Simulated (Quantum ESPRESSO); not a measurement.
Crystal: LaS.

```
CELL_PARAMETERS angstrom
0.00000 2.92700 2.92700
2.92700 0.00000 2.92700
2.92700 2.92700 0.00000
ATOMIC_POSITIONS crystal
La 0.00000 0.00000 0.00000
S 0.50000 0.50000 0.50000
```

| Property | Result |
| --- | --- |
| Program | Quantum ESPRESSO 7.5 |
| Task | phonons |
| Functional | PBE |
| Potentials or basis | GBRV 1.5 PBE |
| Cutoff | 612 eV |
| Density cutoff | 4898 eV |
| k mesh | 6 × 6 × 6, shifted |
| Occupations | gaussian, width 0.136 eV |
| Spin | no spin polarisation |
| Mixing beta | 0.5 |
| Most SCF iterations | 120 |
| SCF threshold | 4e-10 Ry |

At Γ the optical frequencies are 259 259 259 cm⁻¹, at a pressure of 1.2 GPa.

**Question.** How do the modes respond when the cell is scaled evenly, at fixed shape?

**Answer.** The highest mode has a Grüneisen parameter of 1.83 and moves by +5.5 cm⁻¹ per GPa. None of the listed modes softens on compression. The pressures give a bulk modulus of about 86 GPa.

Frequencies at 99 % and 101 % of the volume (pressures 2.1 and 0.4 GPa), ions relaxed:
| mode | 99 % (cm⁻¹) | 101 % (cm⁻¹) | Grüneisen parameter |
| --- | --- | --- | --- |
| 4 | 263.4 | 253.9 | 1.83 |
| 5 | 263.4 | 253.9 | 1.83 |
| 6 | 263.4 | 253.9 | 1.83 |

Modes are matched by their order; those that don't vary smoothly over the three volumes are left out.

Caveat: the k mesh is coarse.

The PBE phonon run behind this took 18 min on one thread of Arm Neoverse V1. The host was shared with other jobs.
